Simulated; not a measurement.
## BiIO: reading a single point

```yaml
crystal:
  lattice:
    - [3.95926, 0.00000, 0.00000]
    - [0.00000, 3.95926, 0.00000]
    - [0.00000, 0.00000, 9.07525]
  atoms:
    - { symbol: Bi, position: [0.25000, 0.25000, 0.13358] }
    - { symbol: Bi, position: [0.75000, 0.75000, 0.86642] }
    - { symbol: O, position: [0.25000, 0.75000, 0.00000] }
    - { symbol: O, position: [0.75000, 0.25000, 0.00000] }
    - { symbol: I, position: [0.25000, 0.25000, 0.66586] }
    - { symbol: I, position: [0.75000, 0.75000, 0.33414] }
```

Method: r2SCAN, no spin polarisation; PAW, plane waves to 500 eV, 7×7×3 Γ-centred mesh, fermi-dirac occupations (width 0.1 eV), atoms fixed.

Electronic structure: The gap is 1.99 eV, indirect (the least direct gap found is 2.24 eV).
Band edges: Within 0.7 eV of the edges, the states project mainly on I p (80 %) below the gap and on Bi p (72 %) above it.
Stress: The pressure is 3.2 GPa (compression positive), so with the atoms held at these fractions the cell would first expand.
Formation energy: -1.03 eV an atom against the elements' usual phases (free molecules for gases, crystals otherwise, with no correction for O₂ or N₂), so it is bound against them; other compounds may still compete. Relaxing would lower it.
Charges: Bader charges in e: Bi +1.78, I -0.54, O -1.25. In the mean Bi gives up most and O takes most.

Origin: a database entry at a rescaled volume. Caveats: no spin-orbit coupling, which can shift this gap by tenths of an eV.

The run behind this (6 atoms in its input) took 46 s on one thread (processor not recorded). The program was a development build.
